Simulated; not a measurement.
Crystal: BaTiO3 (Barioperovskite).

```xyz
5
Lattice="3.9855 0.0000 0.0000 0.0000 2.8369 2.8451 0.0000 -2.8369 2.8451" Properties=species:S:1:pos:R:3 pbc="T T T"
Ba    0.0000    0.0000    0.0000
Ti    1.9928    0.0000    2.9157
O     1.9928    1.3804    4.2594
O     1.9928   -1.3804    4.2594
O     0.0000    0.0000    2.7735
```

Base run:

* Program: an electronic-structure code
* Functional: LDA
* Potentials or basis: all-electron LAPW, scalar-relativistic
* Cutoff: 386 eV (chosen from the basis error)
* Basis error allowed: 0.002 eV/atom
* k mesh: 7 × 7 × 7
* Occupations: fermi-dirac, width 0.05 eV
* Spin: no spin polarisation

Its results: band gap on the k mesh 1.90 eV, indirect (least direct gap 1.99 eV); pressure -8.6 GPa; largest force 0.319 eV/Å.

Task: The run is repeated on the same cell with these changes: functional from LDA to r2SCAN. What comes out?

Result: Band gap on the k mesh 2.33 eV, indirect (least direct gap 2.44 eV); pressure -0.9 GPa; largest force 0.315 eV/Å.

r2SCAN gives the wider gap, since meta-GGAs in the generalised Kohn-Sham scheme recover part of the derivative discontinuity.

Caveats: spin-orbit coupling is left out, which moves the levels of the heavy elements.

A k mesh can miss the band edges.

Wall times with 5 atoms in the input: r2SCAN band structure, 40 s; LDA band structure, 41 s. They ran on 4 threads of Intel Xeon Platinum 8375C (Ice Lake). Each time covers all that its run computed. The hosts were shared, so the times are rough. The program was a development build.
